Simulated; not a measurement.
# ReH4NO4: O-17 NMR of the central transition

Cell: a computed structure from the Materials Project (it need not be an observed phase).

```cif
data_ReH4NO4
_symmetry_space_group_name_H-M 'I4_1/a:1'
_symmetry_Int_Tables_number 88
_cell_length_a 6.2496
_cell_length_b 6.2496
_cell_length_c 12.2570
_cell_angle_alpha 90.000
_cell_angle_beta 90.000
_cell_angle_gamma 90.000
loop_
_atom_site_label
_atom_site_type_symbol
_atom_site_symmetry_multiplicity
_atom_site_Wyckoff_symbol
_atom_site_fract_x
_atom_site_fract_y
_atom_site_fract_z
Re Re 4 a 0.0000 0.5000 0.2500
H H 16 f 0.3730 0.9565 0.2000
N N 4 b 0.0000 0.0000 0.5000
O O 16 f 0.6120 0.2011 0.8321
```

One atom of each set is listed; the run and its k-mesh use a cell of 20 atoms with edges of 7.56, 7.56, 7.56 Å.

Method: Kohn–Sham DFT, r2SCAN, plane waves and PAW, scalar-relativistic, 500 eV cutoff, Γ-centred 6×6×6 k-points, Fermi–Dirac smearing 0.02 eV.

O-17 has I = 5/2 and Q = -25.58 mb (Pyykkö 2018); at 21.1 T its Larmor frequency is ν₀ = 121.8 MHz. Only the quadrupole interaction is simulated: positions count from each site's isotropic chemical shift, and J coupling is left out, as are shift anisotropy and dipolar coupling, which fast spinning averages.

Task: Simulate the second-order pattern (fast magic-angle spinning, Gaussian broadening 0.02 kHz) of site O (1 Re at 1.76 Å; also 1 H at 1.85 Å).

Result: The calculation gives C_Q = -2.20 MHz and η = 0.09, so ν_Q = 0.329 MHz and the centre of gravity lies at -1.95 ppm (-0.238 kHz).

offset (kHz), height and a bar:
```
  -0.6161          0 
  -0.5911          4 #
  -0.5661          6 ##
  -0.5411          6 ##
  -0.5161          7 ##
  -0.4911          7 ##
  -0.4661          7 ##
  -0.4411          8 ##
  -0.4161          8 ##
  -0.3911         27 ########
  -0.3661         82 #########################
  -0.3411         72 ######################
  -0.3161         54 ################
  -0.2911         48 ###############
  -0.2661         46 ##############
  -0.2411         46 ##############
  -0.2161         46 ##############
  -0.1911         49 ###############
  -0.1661         53 ################
  -0.1411         63 ###################
  -0.1161         90 ###########################
  -0.0911        100 ##############################
  -0.0661         30 #########
  -0.0411          0
```

At O V_zz points along its bond to Re (within 3°).

At this cell the r2SCAN pressure is -6 GPa, so with r2SCAN the cell would shrink if it were relaxed. The entry's cell may itself be off. The largest force is 1.4 eV/Å, so the atoms aren't at the calculated equilibrium and relaxing them would move these values. Without spin–orbit coupling the gradients at and beside Re can be off by some per cent, at some sites by more.

The run took 65 s of wall time (65 s of CPU time) and 1.8 GiB at its peak, on 1 thread of Intel Xeon Platinum 8375C CPU @ 2.90GHz (Ice Lake) (x86_64; 2 cores open to the job, memory cap 2.5 GiB, no GPU), a shared host with a load of 0.6 a core.
